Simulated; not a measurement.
Al₂ZnSe₄ (I-4) from a database structure at its r2SCAN geometry, run in a plane-wave code at 2 levels of theory. Non-magnetic throughout; all numbers are computed.

The LDA input:
```yaml
crystal:
  lattice:
    - [-2.7863107572, 2.7863107572, 5.4506650609]
    - [2.7863107572, -2.7863107572, 5.4506650609]
    - [2.7863107572, 2.7863107572, -5.4506650609]
  atoms:
    - { symbol: Al, position: [0.25, 0.75, 0.5] }
    - { symbol: Al, position: [0.5, 0.5, 0.0] }
    - { symbol: Zn, position: [0.0, 0.0, 0.0] }
    - { symbol: Se, position: [0.3927239173, 0.8825182878, 0.0126532229] }
    - { symbol: Se, position: [0.1174817122, 0.1301349351, 0.5102056294] }
    - { symbol: Se, position: [0.6199293056, 0.6072760827, 0.4897943706] }
    - { symbol: Se, position: [0.8698650649, 0.3800706944, 0.9873467771] }
kpoints:
  mp_grid: { grid: [6, 6, 6] }
  band_path:
    path:
      - [0.0, 0.0, 0.0]
      - [0.0, 0.0, 0.5]
      - [0.25, 0.25, 0.25]
      - [0.0, 0.5, 0.0]
      - [0.5, 0.5, -0.5]
      - [0.315328114, 0.684671886, -0.315328114]
      - [-0.315328114, 0.315328114, 0.315328114]
      - [-0.130656228, 0.130656228, 0.5]
      - [0.5, 0.5, -0.130656228]
    npoints: 1
hamiltonian:
  xc: lda
scf:
  occupations: { method: fixed }
  n_extra_bands: 5
output:
  forces: true
  stress: true
  eigenvalues: true
```

Main results, then, where recorded, the levels near the gap in eV from the Fermi energy (columns number the bands from 0), one row a point of the path (Γ, X, P, N, M, S, S₀, R, G):
```
Crystal: 7 atoms, lattice volume = 169.266 Å³
Symmetry: 4 space group operations
Space group: I-4 (ITA 82)
```
```
Basis set: ecut = 420 eV, 3323 PW (Γ)
k-points: 36 of 216 (time reversal used)
SCF converged after 7 iterations
Free energy (F): -25810.622253 eV
Fermi energy:    5.327676 eV
--- Forces (eV/Å), atoms counted from 1 ---
  atom   1  Al      0.00000      0.00000      0.00000
  atom   2  Al      0.00000      0.00000      0.00000
  atom   3  Zn      0.00000      0.00000      0.00000
  atom   4  Se      0.11681    -0.03851    -0.02270
  atom   5  Se    -0.03851    -0.11681      0.02270
  atom   6  Se      0.03851      0.11681      0.02270
  atom   7  Se    -0.11681      0.03851    -0.02270
--- Stress (GPa, compression-positive) ---
       -2.291640       0.000001       0.000000
       -0.000001      -2.291640       0.000000
        0.000000       0.000000      -2.297717
  P = ⅓ Tr σ = -2.2937 GPa (-22.937 kbar)
```
```tsv
band_36	band_37	band_38	band_39	band_40	band_41	band_42	band_43
-1.602	-1.602	-0.024	0.000	0.000	2.051	2.725	3.719
-1.167	-0.919	-0.385	-0.351	-0.064	2.564	3.470	4.080
-1.284	-0.899	-0.798	-0.358	-0.197	3.226	3.586	3.778
-1.723	-1.401	-0.987	-0.897	-0.303	4.103	4.294	4.431
-1.433	-1.300	-1.300	-0.587	-0.587	2.747	2.747	3.012
-1.677	-1.412	-1.247	-0.569	-0.248	3.455	3.914	4.079
-1.677	-1.412	-1.247	-0.569	-0.248	3.455	3.914	4.079
-1.417	-0.978	-0.555	-0.437	-0.287	2.887	3.734	4.624
-1.417	-0.978	-0.555	-0.437	-0.287	2.887	3.734	4.624
```

The LDA gap is direct at Γ: 2.05 eV.

PBE+SOC. Against the first input these blocks differ (the band path and keys that only write files left aside):
```yaml
hamiltonian:
  xc: pbe
scf:
  occupations: { method: fixed }
  n_extra_bands: 10
magnetization:
  noncollinear: true
  spin_orbit: true
```

```
Basis set: ecut = 420 eV, 3323 PW (Γ)
k-points: 36 of 216 (time reversal used)
SCF converged after 10 iterations
Free energy (F): -26276.885341 eV
Fermi energy:    5.719757 eV
--- Forces (eV/Å), atoms counted from 1 ---
  atom   1  Al      0.00000      0.00000      0.00000
  atom   2  Al      0.00000      0.00000      0.00000
  atom   3  Zn      0.00000      0.00000      0.00000
  atom   4  Se      0.12708      0.10807      0.10759
  atom   5  Se      0.10807    -0.12708    -0.10759
  atom   6  Se    -0.10807      0.12708    -0.10759
  atom   7  Se    -0.12708    -0.10807      0.10759
--- Stress (GPa, compression-positive) ---
        1.870413      -0.000003       0.000000
        0.000003       1.870413       0.000000
        0.000000       0.000000       1.797940
  P = ⅓ Tr σ = 1.8463 GPa (18.463 kbar)
```
```tsv
band_72	band_73	band_74	band_75	band_76	band_77	band_78	band_79	band_80	band_81	band_82	band_83	band_84	band_85	band_86	band_87
-1.757	-1.757	-1.641	-1.641	-0.381	-0.381	-0.012	-0.012	0.000	0.000	2.158	2.158	2.751	2.751	3.740	3.740
-1.282	-1.282	-1.029	-1.029	-0.564	-0.564	-0.404	-0.404	-0.178	-0.178	2.621	2.621	3.504	3.504	4.096	4.096
-1.429	-1.358	-1.051	-0.959	-0.930	-0.867	-0.473	-0.462	-0.308	-0.308	3.264	3.270	3.601	3.612	3.794	3.800
-1.837	-1.837	-1.497	-1.497	-1.101	-1.101	-0.984	-0.984	-0.410	-0.410	4.091	4.091	4.288	4.288	4.422	4.422
-1.551	-1.551	-1.449	-1.449	-1.365	-1.365	-0.733	-0.733	-0.647	-0.647	2.763	2.763	2.780	2.780	3.031	3.031
-1.863	-1.729	-1.541	-1.496	-1.365	-1.298	-0.702	-0.662	-0.377	-0.343	3.463	3.468	3.910	3.925	4.062	4.097
-1.863	-1.729	-1.541	-1.496	-1.365	-1.298	-0.702	-0.662	-0.377	-0.343	3.463	3.468	3.910	3.925	4.062	4.097
-1.558	-1.504	-1.103	-1.093	-0.714	-0.669	-0.544	-0.517	-0.391	-0.374	2.915	2.948	3.755	3.762	4.574	4.661
-1.558	-1.504	-1.103	-1.093	-0.714	-0.669	-0.544	-0.517	-0.391	-0.374	2.915	2.948	3.755	3.762	4.574	4.661
```

PBE+SOC gives a direct gap of 2.16 eV at Γ. The mean pressure at these positions is +1.85 GPa, compression counted positive.

Totals of different functionals, or with and without spin-orbit coupling, can't be compared.

Only the levels marked +SOC include spin-orbit coupling.

Cost: 5 timed runs behind this (inputs of 7 atoms) took 18 s to 2.3 min of wall time each (median 60 s), on 2 threads of AMD EPYC 7R13 (Zen 3), plus one NVIDIA H100 GPU for one of the runs. Of these: LDA single point, 18 s on 2 threads; PBE band structure, 30 s on 2 threads; PBE relaxation, 60 s on 2 threads; r2SCAN relaxation, 2.3 min on 2 threads. Launch command of the longest: `dft run input.yaml --threads 2 --pin off --max-ram 29491MiB --backend cpu --events-out ev --progress --plain --runs-dir out`. Each time covers all that its run computed. The hosts were shared, so the times are rough. The program was a development build.
